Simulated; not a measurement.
**MgB2H8: a single-point run**

Aim: the field gradients at the nuclei of MgB2H8, from a sound single-point run.

Computed with an electronic-structure code (Kohn-Sham DFT, with the functional, basis and potentials that each input names (as first typed), unless a step's input says otherwise).

### 1 Starting point

Symmetry: P4_2nm, No. 102, tetragonal system. The conventional cell has a = 5.649 Å, b = 5.649 Å, c = 6.041 Å, α = 90.00°, β = 90.00°, γ = 90.00°. Mg (site symmetry 2mm) has 8 H at 2.08 to 2.18 Å and 4 B at 2.46 to 2.55 Å as nearest neighbours. Around B (site symmetry m) lie 4 H at 1.21 to 1.23 Å. H (site symmetry 1) is surrounded by 1 B at 1.23 Å. Around H (site symmetry m) lie 1 B at 1.22 Å. H (site symmetry m) is surrounded by 1 B at 1.21 Å.

As a file:

```xyz
22
Lattice="5.6491 0.0000 0.0000 0.0000 5.6491 0.0000 0.0000 0.0000 6.0408" Properties=species:S:1:pos:R:3 pbc="T T T"
Mg    2.8246    2.8246    3.0186
Mg    0.0000    0.0000    6.0390
B     1.3524    4.2967    4.4950
B     4.2967    1.3524    4.4950
B     4.1770    4.1770    1.4745
B     1.4722    1.4722    1.4745
H     0.2274    3.9521    4.8508
H     5.4217    1.6970    4.8508
H     3.0520    4.5216    1.8304
H     2.5971    1.1276    1.8304
H     1.6970    5.4217    4.8508
H     3.9521    0.2274    4.8508
H     4.5216    3.0520    1.8304
H     1.1276    2.5971    1.8304
H     2.1446    3.5045    4.9743
H     3.5045    2.1446    4.9743
H     4.9692    4.9692    1.9539
H     0.6799    0.6799    1.9539
H     1.3190    4.3301    3.2855
H     4.3301    1.3190    3.2855
H     4.1436    4.1436    0.2651
H     1.5055    1.5055    0.2651
```

### 2 The run

Input file input.yaml:

```yaml
crystal:
  lattice:
    - [5.649109, 0.0, 0.0]
    - [0.0, 5.649109, 0.0]
    - [0.0, 0.0, 6.040818]
  atoms:
    - { symbol: Mg, position: [0.5, 0.5, 0.499702] }
    - { symbol: Mg, position: [0.0, 0.0, 0.999702] }
    - { symbol: B, position: [0.239401, 0.760599, 0.744097] }
    - { symbol: B, position: [0.760599, 0.239401, 0.744097] }
    - { symbol: B, position: [0.739401, 0.739401, 0.244097] }
    - { symbol: B, position: [0.260599, 0.260599, 0.244097] }
    - { symbol: H, position: [0.040259, 0.699599, 0.803006] }
    - { symbol: H, position: [0.959741, 0.300401, 0.803006] }
    - { symbol: H, position: [0.540259, 0.800401, 0.303006] }
    - { symbol: H, position: [0.459741, 0.199599, 0.303006] }
    - { symbol: H, position: [0.300401, 0.959741, 0.803006] }
    - { symbol: H, position: [0.699599, 0.040259, 0.803006] }
    - { symbol: H, position: [0.800401, 0.540259, 0.303006] }
    - { symbol: H, position: [0.199599, 0.459741, 0.303006] }
    - { symbol: H, position: [0.379636, 0.620364, 0.82345] }
    - { symbol: H, position: [0.620364, 0.379636, 0.82345] }
    - { symbol: H, position: [0.879636, 0.879636, 0.32345] }
    - { symbol: H, position: [0.120364, 0.120364, 0.32345] }
    - { symbol: H, position: [0.233489, 0.766511, 0.543891] }
    - { symbol: H, position: [0.766511, 0.233489, 0.543891] }
    - { symbol: H, position: [0.733489, 0.733489, 0.043891] }
    - { symbol: H, position: [0.266511, 0.266511, 0.043891] }
kpoints:
  mp_grid: { grid: [5, 5, 5] }
scf:
  occupations: { method: fermi_dirac, width: 0.02 }
  max_iter: 50
hamiltonian:
  xc: pbe
  pseudopotentials: { kind: paw }
  hubbard: { sites: [{ species: Mg, l: f, u_eff: 30.0 }] }
output:
  forces: true
  stress: true
  populations: true
  efg:
    quadrupole_moments_barn: { Mg: 0.1994, B: 0.04059, H: 0.00285783 }
    contact_densities: true
```

Started as:

```console
$ dft run input.yaml --threads 1 --pin off --max-ram 2560MiB --backend cpu --events-out ev --progress --plain --runs-dir out
```

Log:

```text
Error: inconsistent input (hamiltonian.hubbard.sites[].l, hamiltonian.hubbard.sites[].shell): the file of Mg doesn't list 4f, and it can't be added: PBE doesn't bind the shell 4f of the free atom, whose level lies at +1.07 eV. Type an atom or ion with it (hamiltonian.pseudopotentials.projection_atoms), take another file or name another shell
```

It took 0.08 s on 1 thread of Arm Neoverse V2, shared host; peak memory 0.07 GiB.

### 3 What went wrong

The run ended at the input check. Its message: «inconsistent input (hamiltonian.hubbard.sites[].l, hamiltonian.hubbard.sites[].shell): the file of Mg doesn't list 4f, and it can't be added: PBE doesn't bind the shell 4f of the free atom, whose level lies at +1.07 eV ...»

In the input, hamiltonian.hubbard.sites is [{species: Mg, l: f, u_eff: 30.0}]. The Hubbard term names a species or shell that the system's potentials don't have.

Remedy: delete hamiltonian.hubbard.sites.

### 4 Again, with the input mended

Level of this run: DFT, PBE, plane-wave PAW, default files, scalar-relativistic.

Other changes include scf.max_iter.

Edit input.yaml of step 2 so:

```diff
@@ -32,3 +32,2 @@
   occupations: { method: fermi_dirac, width: 0.02 }
-  max_iter: 50
 hamiltonian:
@@ -36,3 +35,2 @@
   pseudopotentials: { kind: paw }
-  hubbard: { sites: [{ species: Mg, l: f, u_eff: 30.0 }] }
 output:
```

Started as:

```console
$ dft run input.yaml --threads 1 --pin off --max-ram 2560MiB --backend cpu --events-out ev --progress --plain --runs-dir out
```

The main lines of its log:

```text
[...]
Basis set: ecut = 420 eV, 3785 PW (Γ), exchange–correlation on 80×80×90 points (8 copies of the dense FFT grid, shifted against one another)
[...]
k-points: 18 of 125 (time reversal used)
[...]
SCF iter   1: F=—  HF=-4729.265910 eV  |F-HF|=—  |Δ(HF+E_count)|=         —  Δρ=1.80e-3  dr2=4.85e-3  ethr=1.77e-3  ⟨swp⟩=6.3  Hψ=4102  notcnv=0  defer=130
preconditioner: auto → Resta (q_TF=auto, 2.164 Å⁻¹)  ε∞=2.4  [insulator: Δε(μ)=5.640 eV  Ē_g=12.645 eV  σ=0.020 eV  W_gap=1.00  n_scr=28 (ndim 8)  ℏωp=15.1 eV  f_vac=0.051  D(μ)=0.00/eV (n_scr^D=0)  ε∞_Penn≈2.4]
SCF iter   2: F=—  HF=-4729.267659 eV  |F-HF|=—  |Δ(HF+E_count)|=   1.75e-3  Δρ=9.54e-4  dr2=1.39e-3  ethr=1.01e-5  ⟨swp⟩=2.3  Hψ=1459  notcnv=0  defer=300
[...]
SCF iter   5: F=—  HF=-4729.269156 eV  |F-HF|=—  |Δ(HF+E_count)|=   1.53e-5  Δρ=1.98e-5  dr2=6.07e-7  ethr=2.77e-8  ⟨swp⟩=2.6  Hψ=904  notcnv=0  defer=300
SCF iter   6: F=-4729.269156 eV  HF=-4729.269156 eV  |F-HF|=1.75e-8  |Δ(HF+E_count)|=   3.17e-8  Δρ=4.07e-6  dr2=2.55e-8  ethr=2.08e-10  ⟨swp⟩=12.3  Hψ=4864  notcnv=0
[...]
SCF converged after 6 iterations
Free energy (F): -4729.269156 eV
[...]
E sigma→0 (E₀):  -4729.269156 eV
Fermi energy:    1.126485 eV
[...]
  P = ⅓ Tr σ = 0.0101 GPa (0.101 kbar)
[...]
```

Wall time 18 s (1 thread of Arm Neoverse V2, shared host); peak memory 0.42 GiB.

The printed gradients, by site:

```tsv
site	atoms	first shell	V_zz (10²¹ V/m²)	η	C_Q (MHz)
Mg	1, 2	8 H at 2.08–2.18 Å	0.72	0.25	3.45 (²⁵Mg)
B	3, 4, 5, 6	4 H at 1.21–1.23 Å	0.41	0.80	0.398 (¹¹B)
H7	7, 8, 9, 10, …	1 B at 1.23 Å	1.67	0.21	0.115 (²H)
H15	15, 16, 17, 18	1 B at 1.22 Å	1.76	0.14	0.122 (²H)
H19	19, 20, 21, 22	1 B at 1.21 Å	1.87	0.16	0.129 (²H)
```

V_zz is the principal component of the electric field gradient with the largest magnitude, η = (V_xx − V_yy)/V_zz and C_Q = eQV_zz/h. Nuclear quadrupole moments: year-2017 set (Pyykkö).

### 5 Summary of results

```
                           quantity                    value
                          first try                  refused
                              cause     U on a missing shell
                         second try  converged, 6 SCF cycles
energy (zero set by the potentials)            -4729.2692 eV
                           pressure                 0.01 GPa
                    gap on the mesh                  5.65 eV
                      largest force               0.196 eV/Å
               largest V_zz in size  1.87 × 10²¹ V/m² at H19
```

The second try converges in 6 SCF cycles. The largest force in the second run is 0.196 eV/Å, so the atoms are not at their relaxed places.

These are semilocal Kohn-Sham gaps, which aren't the measured quantity. Such gaps usually fall short of the measured ones.
